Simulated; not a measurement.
Input and command of a calculation (plane waves; scalar-relativistic PAW potentials unless the input names others):

```yaml
crystal:
  lattice:
    - [7.228963378, 0.0, 0.0]
    - [0.0, 4.4106073022, 0.0]
    - [0.0, 0.0, 8.7304655917]
  atoms:
    - { symbol: Ca, position: [0.258730707, 0.25, 0.9000799522] }
    - { symbol: Ca, position: [0.741269293, 0.75, 0.0999200478] }
    - { symbol: Ca, position: [0.758730707, 0.25, 0.5999200478] }
    - { symbol: Ca, position: [0.241269293, 0.75, 0.4000799522] }
    - { symbol: Cl, position: [0.490432031, 0.25, 0.1581940834] }
    - { symbol: Cl, position: [0.509567969, 0.75, 0.8418059166] }
    - { symbol: Cl, position: [0.990432031, 0.25, 0.3418059166] }
    - { symbol: Cl, position: [0.009567969, 0.75, 0.6581940834] }
    - { symbol: Cl, position: [0.6402355266, 0.75, 0.4175793605] }
    - { symbol: Cl, position: [0.3597644734, 0.25, 0.5824206395] }
    - { symbol: Cl, position: [0.1402355266, 0.75, 0.0824206395] }
    - { symbol: Cl, position: [0.8597644734, 0.25, 0.9175793605] }
basis:
  ecutwfc: 500
kpoints:
  mp_grid: { grid: [4, 6, 4] }
hamiltonian:
  xc: r2scan
scf:
  max_iter: 75
output:
  forces: true
  eigenvalues: true
  stress: true
```

```bash
dft run input.yaml --threads 2 --pin off --max-ram 5120MiB --backend cpu --events-out ev --progress --plain --runs-dir out
```

Q: Will this input run?

A: The program refuses it, because of no occupation method (scf.occupations: {"method": "gaussian", "width": 0.02} → not typed). With the sound run's settings it is accepted.

Abridged log:
```
Error: YAML parse error: `scf.occupations.method` is required: fixed only where the cell keeps a band gap throughout the run, explicit beside scf.occupations.values (under evaluate: without them), else a smearing such as fermi_dirac (scf.occupations.width is optional; its entry in the input reference gives the default)
```